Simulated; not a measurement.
Crystal: Te2Pd (Merenskyite).

```
Te Pd
1.0
     4.03650    0.00000    0.00000
    -2.01825    3.49571    0.00000
     0.00000    0.00000    5.12620
Te Pd
2 1
Direct
  0.66667 0.33333 0.75000
  0.33333 0.66667 0.25000
  0.00000 0.00000 0.00000
```

| Quantity | Value |
| --- | --- |
| Program | unnamed code |
| Task | relaxation of cell and atoms |
| Functional | PBEsol |
| Dispersion | D3(BJ) |
| Potentials or basis | built-in PAW |
| Cutoff | 420 eV (not typed: the program's choice for these potentials) |
| k mesh | 8 × 8 × 5 |
| Occupations | fermi-dirac, width 0.05 eV |
| Spin | no spin polarisation |

At the start: volume 24.11 Å³/atom.

Question: Where does the relaxation end?

Answer: It ends after 7 steps and the volume is 22.76 Å³/atom (-5.6 %); space group P-3m1 (No. 164, to 0.05 Å).

Step by step:
```csv
step,energy change (eV),largest force (eV/Å),volume (Å³)
1,0.0000,0.7167,72.33
2,-0.0639,0.6942,68.12
3,-0.1086,0.0427,69.00
4,-0.1111,0.0258,68.38
5,-0.1114,0.0027,68.25
6,-0.1114,0.0007,68.28
7,-0.1104,0.0008,68.28
```

Final structure:
```cif
data_structure
_symmetry_space_group_name_H-M 'P 1'
_symmetry_Int_Tables_number 1
_cell_length_a 3.9931
_cell_length_b 3.9931
_cell_length_c 4.9447
_cell_angle_alpha 90.000
_cell_angle_beta 90.000
_cell_angle_gamma 120.000
_cell_volume 68.28
loop_
_atom_site_label
_atom_site_type_symbol
_atom_site_fract_x
_atom_site_fract_y
_atom_site_fract_z
_atom_site_occupancy
Te1 Te 0.66667 0.33333 0.72607 1
Te2 Te 0.33333 0.66667 0.27393 1
Pd1 Pd 0.00000 0.00000 0.00000 1
```

Caveat: the plane-wave basis is chosen anew once the cell has moved, so the energies of steps on either side of that aren't comparable; the PAW data sets come from PBE, with cores solved anew for the run's functional, which leaves a small shift of forces and pressure.

The PBEsol+D3(BJ) cell relaxation behind this (3 atoms in its input) took 15 s (wall time) on 2 threads of Arm Neoverse V1, with a peak memory of 0.4 GiB. The command was `dft run input.yaml --threads 2 --pin off --max-ram 5120MiB --backend cpu --events-out ev --progress --plain --runs-dir out`. The host was shared, and the program was a development build.
